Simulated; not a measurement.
**EuMg2Bi2: a workflow**

**What was measured.** A measured cell of trigonal EuMg2Bi2 (space group P-3m1) at 173 K, from the Crystallography Open Database (2011, doi:10.1021/ic2016808), has a, c = 4.772, 7.837 Å and 30.90 Å³/atom.

Method: PBE+U (U_eff = 6 eV on Eu 4f), scalar-relativistic; collinear spin; PAW, 420 eV, Γ-centred 6×6×4 mesh, 0.05 eV Gaussian smearing; PAW files: the program's generated set soft_2.

The chain of runs began from a measured cell (COD), expanded in volume.

The start, 1 % over the database's volume:

```
CELL_PARAMETERS angstrom
4.78745 0.00000 0.00000
-2.39373 4.14606 0.00000
0.00000 0.00000 7.86254
ATOMIC_POSITIONS crystal
Eu 0.00000 0.00000 0.00000
Mg 0.66667 0.33333 0.62760
Mg 0.33333 0.66667 0.37240
Bi 0.66667 0.33333 0.24992
Bi 0.33333 0.66667 0.75008
```

Moments typed, the run going on from the state of an earlier one (μB, in the order of the atoms): 7.0, 0.0, 0.0, 0.0, 0.0.

The first steps of the search for zero pressure:

```
run  level  k-mesh                                   kind  V (Å³/atom)  P (GPa)  gap on the mesh (eV)  largest moment (μB)
  1  PBE+U   4×4×4                             fixed cell        31.21      1.2                  0.30                 6.96
  2  PBE+U   4×4×4  shape and atoms relaxed, volume fixed        31.21      1.1                  0.25                 6.96
```

(1) At which volume does PBE+U reach zero pressure?

Answer:

(1) 32.17 Å³/atom, about 3.1 % over the start.

The steps that followed:

```
run  level  k-mesh                                   kind  V (Å³/atom)  P (GPa)  E − E(final) (meV/atom)  gap on the mesh (eV)  largest moment (μB)
  3  PBE+U   4×4×4  shape and atoms relaxed, volume fixed        31.45      0.8                        –                  0.23                 6.96
  4  PBE+U   4×4×4  shape and atoms relaxed, volume fixed        32.22      0.0                        –                  0.16                 6.96
  5  PBE+U   6×6×4  shape and atoms relaxed, volume fixed        32.22     -0.1                      0.0                  0.18                 6.96
  6  PBE+U   6×6×4  shape and atoms relaxed, volume fixed        32.09      0.1                      0.0                  0.20                 6.96
  7  PBE+U   6×6×4  shape and atoms relaxed, volume fixed        32.17      0.0                      0.0                  0.19                 6.96
```

Cell and atoms are those of this level's equilibrium.

The final structure (symmetry read at 0.01 Å). Symmetry: P-3m1, No. 164, trigonal system. The conventional cell has a = 4.845 Å, b = 4.845 Å, c = 7.913 Å, α = 90.00°, β = 90.00°, γ = 120.00°. Eu (site symmetry -3m) has 6 Bi at 3.42 Å as nearest neighbours. Mg (site symmetry 3m) has 4 Bi at 2.96 to 2.99 Å as nearest neighbours. Bi (site symmetry 3m) has 4 Mg at 2.96 to 2.99 Å as nearest neighbours. (Shells end 15 % past the nearest neighbour.)

```
atom  site  symmetry       x       y       z
  Eu    1a      -3m.  0.0000  0.0000  0.0000
  Mg    2d       3m.  0.6667  0.3333  0.6272
  Bi    2d       3m.  0.6667  0.3333  0.2489
```

- Of 4 converged starts of the open shells, 4 reached the lowest state found.
- Among 3 magnetic starts the lowest energy, to 0.5 meV/atom, came from: ferromagnetic; small parallel starting moments. The next state (no spin polarisation) lies 1963.0 meV/atom higher.
- At the final geometry the gap, band path included, is 0.19 eV and the site spin moments are Eu 6.96 μB.
- The equation of state gives B0 = 34 GPa and B0′ = 4.4.
- The elastic tensor is positive definite (smallest eigenvalue 18.2 GPa).
- The runs in the table took roughly 6 core-minutes.

**What lies behind the numbers.**

Hund's first rule gives Eu²⁺ with 7 f electrons 7 unpaired spins, a spin moment of 7 μB; the run has 6.96 μB on Eu (atomic spheres) and 7.00 f electrons on orthogonalised orbitals. The moment is close to the ion's, so in this run the shell is localised and nearly fully polarised.

Bader charges against formal ones: Eu +1.24 (+2), Mg +1.42 (+2), Bi −2.04 (−3). The cations give up 68 % of the formal charge; Bader charges stay under formal ones because the anions' density reaches into the cations' basins.

**Against experiment.** PBE+U gives 4.845, 7.913 Å and 32.17 Å³/atom, +4.1 % in volume (+1.3 % in length) from the database's cell. PBE tends to overestimate volumes, and a Hubbard U, which takes the open shell out of the bonding, usually adds to that. Spin–orbit coupling, left out, also moves the volume of such heavy elements' compounds.

Spin–orbit coupling, which matters for such heavy elements, is left out. The run wasn't fully tested for a lower electronic state. Site moments are of spin, integrated over atomic spheres. Spin–orbit coupling shifts the heavy anion's p levels by more than this gap and may close it. No antiparallel order was tried.
